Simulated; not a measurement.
Strain response of MgSc

Computed with an electronic-structure code, DFT PBEsol, scalar-relativistic, plane waves, PAW. Run with 420 eV cutoff, 12×12×12 k-mesh, Gaussian smearing of 0.10 eV, no spin polarisation.

The relaxed crystal:

```
Mg Sc
1.0
     3.56312    0.00000    0.00000
     0.00000    3.56312    0.00000
     0.00000    0.00000    3.56312
Mg Sc
1 1
Cartesian
  0.0000 0.0000 0.0000
  1.7816 1.7816 1.7816
```

Deformation: biaxial strain in the a-b plane, with the length and tilt of c and the atoms relaxed, all within the symmetry that the strain leaves. Energies are extrapolated to zero smearing.

```csv
strain (%),ΔE (meV/atom),a (Å),b (Å),c (Å)
-3.0,4.9,3.456,3.456,3.735
-2.0,2.1,3.492,3.492,3.672
-1.0,0.5,3.527,3.527,3.615
+0.0,0.0,3.563,3.563,3.563
+1.0,0.7,3.599,3.599,3.517
+2.0,3.1,3.634,3.634,3.476
+3.0,7.1,3.670,3.670,3.438
```

Question: What stiffness (1/V) d²E/dε² at zero strain does a cubic fit over all points give?

Answer: A cubic fit gives (1/V) d²E/dε² = 94 GPa at zero strain (twice the biaxial modulus).

Question: How does the free axis c answer a small strain?

Answer: Between the innermost points its strain is -1.38 times the applied one.

Wall times with 2 atoms in the input, where recorded: PBEsol single point, 4.1 s; PBEsol cell relaxation (6 runs), 39 to 50 s each. They ran on one thread (processor not recorded). The times give a sense of scale, and aren't a controlled comparison. The program was a development build.
